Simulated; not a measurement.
# Mo2C: the effect of Hubbard term

Crystal: Mo2C.

```xyz
3
Lattice="3.0560 0.0000 0.0000 -1.5280 2.6466 0.0000 0.0000 0.0000 4.6390" Properties=species:S:1:pos:R:3 pbc="T T T"
Mo    1.5280    0.8822    3.4803
Mo    0.0000    1.7644    1.1587
C     0.0000    0.0000    2.3195
```

The cell comes from a database or a generator and needn't be the stable form of this composition.

Alike in all runs:

- Program: an electronic-structure code
- Task: projected density of states
- Functional: r2SCAN
- Potentials or basis: built-in PAW
- Cutoff: 500 eV (not typed: the program's choice for these potentials)
- k mesh: 10 × 10 × 6
- Occupations: fermi-dirac, width 0.05 eV
- Spin: no spin polarisation
- Hubbard projectors: ortho-atomic (the default)
- Double counting: fll (the default)

Task: One run gave: pressure 0.3 GPa; largest force 0.06 eV/Å. Which Hubbard term did it use?
A. Mo d U = 1 eV
B. Mo d U = 4 eV
C. Mo d U = 2 eV
D. Mo d U = 5 eV
E. Mo d U = 6 eV

Result: D.

```csv
Hubbard term,pressure (GPa),largest force (eV/Å)
none,-0.3,0.05
Mo d U = 1 eV,-0.3,0.06
Mo d U = 2 eV,-0.3,0.07
Mo d U = 3 eV,-0.2,0.07
Mo d U = 4 eV,0.0,0.07
Mo d U = 5 eV,0.3,0.06
Mo d U = 6 eV,1.6,0.03
```

Caveats: the PAW data sets come from PBE, with cores solved anew for the run's functional, which leaves a small shift of forces and pressure; the density of states is complete only up to the lowest level of the last band computed; U without spin polarisation on a metal has little footing (some runs); the U is typed as a test and isn't derived for this compound (some runs).

Run times: 7 timed runs behind this (inputs of 3 atoms) took 9.4 to 13 s of wall time each (median 11 s), on 2 threads of Arm Neoverse V1. Launch command: `dft run input.yaml --threads 2 --pin off --max-ram 5632MiB --backend cpu --events-out ev --progress --plain --runs-dir out`. The hosts were shared, and the program was a development build.
